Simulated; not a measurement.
Debugging a calculation of InSb

Someone meant to compute InSb with PBE, plane waves and PAW and wrote this input.

```yaml
crystal:
  lattice:
    - [5.92042, 0.0, 0.0]
    - [0.0, 5.938004, 0.0]
    - [0.0, 0.0, 3.222499]
  atoms:
    - { symbol: In, position: [0.0, 0.0, 0.008805] }
    - { symbol: In, position: [0.5, 0.5, 0.991195] }
    - { symbol: Sb, position: [0.0, 0.5, 0.276997] }
    - { symbol: Sb, position: [0.5, 0.0, 0.723003] }
basis:
  ecutwfc: 420
kpoints:
  mp_grid: { grid: [1, 1, 1] }
hamiltonian:
  xc: pbe
scf:
  occupations: { method: gaussian, width: 0.1 }
output:
  forces: true
  stress: true
  eigenvalues: true
```

Command:

```bash
dft run input.yaml --threads 1 --pin off --max-ram 2560MiB --backend cpu --events-out ev --progress --plain --runs-dir out
```

From the log (HF is the Harris–Foulkes energy, dr2 the density residual in eV):

```text
Pseudopotential: In, paw, valence charge 13, recommended cutoff 420 eV (normal)
Pseudopotential: Sb, paw, valence charge 15, recommended cutoff 420 eV (normal)
Crystal: 4 atoms, lattice volume = 113.288 Å³
Basis set: ecut = 420 eV, 2203 PW (Γ), exchange–correlation on 80×80×48 points (8 copies of the dense FFT grid, shifted against one another)
Bands: 34, of which v1, the nominal top of the filled ones, is band 28 counted from 1 (27 counted from 0)
Symmetry: 8 space group operations
Space group: Pmmn (ITA 59), of the structure as read, at distance tolerance 4.8e-5 Å
k-points: 1
Initial density: superposition of atomic densities, corrected by the library's trained network
SCF iter   1: HF=-24177.018365 eV  Δρ=2.19e-2  dr2=1.34e0
SCF iter   2: HF=-24176.596449 eV  Δρ=1.25e-2  dr2=3.83e-1
SCF iter   3: HF=-24176.443905 eV  Δρ=1.75e-3  dr2=2.31e-3
SCF iter   4: HF=-24176.444621 eV  Δρ=5.54e-4  dr2=3.26e-4
automatic band count: iteration 4 solves 33 bands in place of 34: the levels show a gap, and the empty bands left out lie too high to hold charge; the band table lists the bands solved (type scf.n_extra_bands for more)
SCF iter   5: HF=-24176.444657 eV  Δρ=9.89e-5  dr2=1.13e-5
SCF iter   6: HF=-24176.444613 eV  Δρ=1.92e-5  dr2=4.59e-7
SCF iter   7: F=-24176.444613 eV  HF=-24176.444613 eV  Δρ=4.74e-6  dr2=2.54e-8
SCF 1 converged in 7 iterations: F = -24176.444613 eV  dr2 = 2.54e-8
SCF converged after 7 iterations
Free energy (F): -24176.444613 eV
E sigma→0 (E₀):  -24176.444613 eV
Fermi energy:    10.270171 eV
--- Forces (eV/Å), atoms counted from 1 ---
  atom   1  In     0.00000000     0.00000000     0.00240618
  atom   2  In     0.00000000     0.00000000    -0.00240618
  atom   3  Sb    -0.00000000     0.00000000     0.10915950
  atom   4  Sb    -0.00000000     0.00000000    -0.10915950
--- Stress (GPa, compression-positive) ---
       21.851022       0.000000       0.000000
        0.000000      21.346644       0.000000
        0.000000       0.000000     -90.996098
  P = ⅓ Tr σ = -15.9328 GPa (-159.328 kbar)
```

**Question.** What is the cause?
A. One k-point for a metal
B. Lattice vectors in bohr read as angstrom
C. A functional's name that the program doesn't know
D. A cutoff meant in rydberg typed as eV
E. A Hubbard U on a species that isn't in the cell

**Answer.** A. One point can't sample a Fermi surface. The cure is a converged mesh.

Mended input, as a difference:

```diff
 kpoints:
-  mp_grid: { grid: [1, 1, 1] }
+  mp_grid: { grid: [8, 8, 14] }
```

Result of the mended run: a pressure of 0.04 GPa, a largest force of 0.060 eV/Å, no gap. The faulty run's energy lay 2.95 eV per atom lower.

The mended run took 46 s on 1 thread of Intel(R) Xeon(R) Processor @ 2.70GHz (shared host), peak memory 0.76 GiB.

This form isn't the usual stable structure of the compound.